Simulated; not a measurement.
# Calculated 17O NMR of the central transition for SeO₂

Cell: an entry of the Crystallography Open Database (COD) whose atoms were relaxed with PBE, the cell held.

Space group Pmc2_1 (No. 26); a = 5.0722, b = 4.4704, c = 7.5309 Å.

| site | Wyckoff | site symmetry | x | y | z |
| --- | --- | --- | --- | --- | --- |
| Se1 | 2b | m.. | 0.5000 | 0.2596 | 0.0027 |
| Se3 | 2a | m.. | 0.0000 | 0.1222 | 0.3754 |
| O5 | 4c | 1 | 0.2511 | 0.1609 | 0.8375 |
| O9 | 2b | m.. | 0.5000 | 0.6214 | 0.9653 |
| O11 | 2a | m.. | 0.0000 | 0.7442 | 0.6713 |

One atom of each set is listed.

Level of theory: DFT, PBE, plane waves and PAW, scalar-relativistic, 420 eV cutoff, Γ-centred 5×5×3 k-points, Fermi–Dirac smearing 0.02 eV.

17O has I = 5/2 and Q = -25.58 mb (Pyykkö 2018); at 7.05 T its Larmor frequency is ν₀ = 40.7 MHz. Only the quadrupole interaction is simulated: positions count from each site's isotropic chemical shift, and J coupling is left out, as are shift anisotropy and dipolar coupling, which fast spinning averages.

**Question.** Give C_Q, η, the quadrupolar product P_Q = |C_Q|(1 + η²/3)^½, the second-order isotropic shift and the breadth of the pattern (fast magic-angle spinning) for each O site.

**Answer.** 

```tsv
site	first shell	C_Q (MHz)	η	P_Q (MHz)	δ_QIS (ppm)	breadth (kHz)
O5	2 Se at 1.82–1.83 Å, angle 123°	-8.79	0.98	10.1	-369	33.0
O9	1 Se at 1.64 Å	-8.32	0.31	8.45	-258	24.1
O11	1 Se at 1.65 Å	-8.24	0.27	8.34	-252	23.4
```

δ_QIS = −(ν_Q²/30ν₀²)[I(I+1) − 3/4](1 + η²/3) × 10⁶ ppm with ν_Q = 3|C_Q|/[2I(2I−1)]; it falls as 1/B₀² in ppm, and the breadth as 1/B₀ in kHz.

The broadest static pattern spans 113 kHz. The table holds for spinning faster than that; slower spinning leaves sidebands.

At O9 and O11 V_zz points along its bond to Se (within 2°) in each case.

The relaxation (6 steps) took 49 s of wall time (49 s of CPU time) and 0.57 GiB at its peak, on 1 thread of Intel Xeon 6975P-C (Granite Rapids) (x86_64; 16 cores open to the job, memory cap 2.5 GiB, no GPU), a shared host with a load of 0.5 a core.
